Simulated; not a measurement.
Runs of the program on PtRh. Symmetry: R-3m, No. 166, trigonal system. The conventional cell has a = 2.741 Å, b = 2.741 Å, c = 13.429 Å, α = 90.00°, β = 90.00°, γ = 120.00°. Pt (site symmetry -3m) has 6 Pt at 2.74 Å and 6 Rh at 2.74 Å as nearest neighbours. Rh (site symmetry -3m) has 6 Rh at 2.74 Å and 6 Pt at 2.74 Å as nearest neighbours. The cell comes from a database or a generator and needn't be the stable form of this composition.

```tsv
task	level	spin	cell	k mesh	cutoff (eV)	gap on the mesh (eV)	pressure (GPa)	relaxed volume (Å³/atom)
relaxation of cell and atoms	HSEsol	off	relaxed	6 × 6 × 6	420	none	0.0	13.96
relaxation of cell and atoms	HF	off	relaxed	6 × 6 × 6	420	none	0.0	15.58
relaxation of cell and atoms	B3LYP	off	relaxed	6 × 6 × 6	420	none	0.0	15.06
single point	r2SCAN50	off	as given	6 × 6 × 6	500	none	(b)	-
single point	B3LYP	off	as given	6 × 6 × 6	420	none	9.0	-
single point	PBE0	off	as given	6 × 6 × 6	420	none	(a)	-
single point	PBEsol0	off	as given	6 × 6 × 6	420	none	-12.6	-
single point	PBE0	SOC, no magnetisation	as given	5 × 5 × 5	420	none	-1.2	-
```

Alike in all rows: potentials or basis built-in PAW; smearing fermi-dirac 0.05 eV; the mesh is coarse, so values aren't converged.

Q: Estimate the missing entries.

A: (a) -5.2; (b) -14.9.

Caveats: all runs use coarse meshes; the PAW data sets come from PBE, with cores solved anew for the run's functional, which leaves a small shift of forces and pressure; the thresholds are loose for stress (some runs); the plane-wave basis is chosen anew once the cell has moved, so the energies of steps on either side of that aren't comparable (some runs).

A k mesh can miss the band edges, and rows without SOC leave out spin-orbit coupling on Pt, Rh.

A gap of «none» marks a metal or a gap under the smearing width.

Run times: 8 timed runs behind this (inputs of 2 atoms) took 27 s to 4.7 min of wall time each (median 95 s), on 2 threads of AMD EPYC 7R13 (Zen 3) or Arm Neoverse V2, plus one NVIDIA H100 GPU for 7 of the runs. Of these: B3LYP single point, 27 s on one NVIDIA H100 GPU, with 2 threads; PBE0 single point, 39 s on one NVIDIA H100 GPU, with 2 threads; HSEsol cell relaxation, 2.1 min on 2 threads; HF cell relaxation, 4.7 min on one NVIDIA H100 GPU, with 2 threads. The times give a sense of scale, and aren't a controlled comparison. The hosts were shared, and the program was a development build.
